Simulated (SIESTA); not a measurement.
MnPt in SIESTA: the effect of fixed moment

MnPt:

```xyz
2
Lattice="2.8300 0.0000 0.0000 0.0000 2.8300 0.0000 0.0000 0.0000 3.6600" Properties=species:S:1:pos:R:3 pbc="T T T"
Pt    1.4150    1.4150    1.8300
Mn    0.0000    0.0000    0.0000
```

Alike in all runs:

* Program: SIESTA 5.4.2
* Task: single point
* Functional: PBE
* Potentials or basis: PseudoDojo 0.4 standard (PBE files)
* Basis: DZP (energy shift 0.003 Ry; two zetas on semicore shells)
* Grid cutoff: 800 Ry
* Energy shift: 0.003 Ry
* k mesh: 9 × 9 × 7
* Occupations: fermi-dirac, width 0.05 eV
* Spin: collinear spin, ferromagnetic start
* Starting moments: [0.0, 4.0] μB

One run gave: energy over the lowest run 447.4 meV/atom; pressure -16.9 GPa. Which fixed moment did it use?
A. 4
B. 2
C. 1
D. 5
E. 3

C.

| fixed moment | energy over the lowest run (meV/atom) | pressure (GPa) |
| --- | --- | --- |
| 1 | 447.4 | -16.9 |
| 2 | 307.1 | -13.6 |
| 3 | 151.1 | -5.9 |
| 4 | 0.0 | 3.1 |
| 5 | 144.0 | 13.3 |

Caveats: short orbitals over semicore shells can move pressures by several GPa; the basis of atomic orbitals isn't converged, which shifts pressures, moduli and gaps; the total moment is fixed, so each spin has its own Fermi level; the moment is held away from its start (some runs).

Cost: 5 timed runs behind this (PBE single point; inputs of 2 atoms) needed 2.2 to 2.7 min of wall time each (median 2.4 min), on one thread of Intel Xeon Platinum 8259CL (Skylake/Cascade Lake). Launch command of the longest: `siesta < MnPt.fdf > MnPt.out 2>&1`. The hosts were shared with other jobs, which can slow a run.
